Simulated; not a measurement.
Cancellation of cutoff errors in WO2

Method: DFT PBEsol, scalar-relativistic, plane waves, PAW.

```
CELL_PARAMETERS angstrom
3.21256 0.00000 0.00000
0.00000 4.83701 0.00000
-3.17788 0.00000 4.80445
ATOMIC_POSITIONS crystal
W 0.00000 0.50000 0.00000
W 0.00000 0.00000 0.50000
O 0.70766 0.69774 0.20405
O 0.29234 0.19774 0.29595
O 0.29234 0.30226 0.79595
O 0.70766 0.80226 0.70405
```

```json
{
  "Γ-centred k-mesh": "14×8×8",
  "occupation rule": "Gaussian smearing, 0.1 eV",
  "spin treatment": "unpolarised"
}
```

A second cell has all atoms moved and the lattice slightly strained:

```yaml
crystal:
  lattice:
    - [3.19732, 0.02676, 0.01580]
    - [0.04029, 4.80061, 0.02010]
    - [-3.13918, -0.00650, 4.81420]
  atoms:
    - { symbol: W, position: [0.00811, 0.50911, 0.01689] }
    - { symbol: W, position: [0.97666, 0.01988, 0.52283] }
    - { symbol: O, position: [0.71604, 0.67553, 0.20670] }
    - { symbol: O, position: [0.29530, 0.22801, 0.30588] }
    - { symbol: O, position: [0.28412, 0.29905, 0.79681] }
    - { symbol: O, position: [0.69712, 0.84143, 0.69259] }
```

It ran on a 10×6×6 mesh, another than the first cell's, which shifts the difference by nearly the same amount at every cutoff. Both were run at several values of the cutoff; energies per atom at zero smearing, errors against the largest value (600 eV), which isn't proved converged itself.

```tsv
cutoff	error, first cell (meV)	error, second cell (meV)
200 eV	5274.20	5369.95
250 eV	1387.08	1383.12
300 eV	329.98	323.86
350 eV	64.73	65.06
420 eV	4.62	4.55
```

Question: At the largest value the second cell lies 88.11 meV/atom above the first. What is the error of that difference at each value, and where does each quantity come within 1 meV/atom?

Answer: The error of the difference is the second cell's error less the first's:
```csv
cutoff,difference (meV),its error (meV)
200 eV,183.85,95.74
250 eV,84.14,-3.97
300 eV,81.99,-6.12
350 eV,88.44,0.33
420 eV,88.04,-0.07
```

No value below the largest brings the first cell's total energy within 1 meV/atom, while the difference is there from 350 eV on. Most of the error cancels, by a factor of about 67 in the median. A missing short wave mostly misdescribes the region near each nucleus, which both cells share; what doesn't cancel comes largely from the change of volume and bonding.

Cost: 12 runs of about 6.4 core-minutes in all, on Intel Xeon Processor @ 2.70GHz (shared hosts).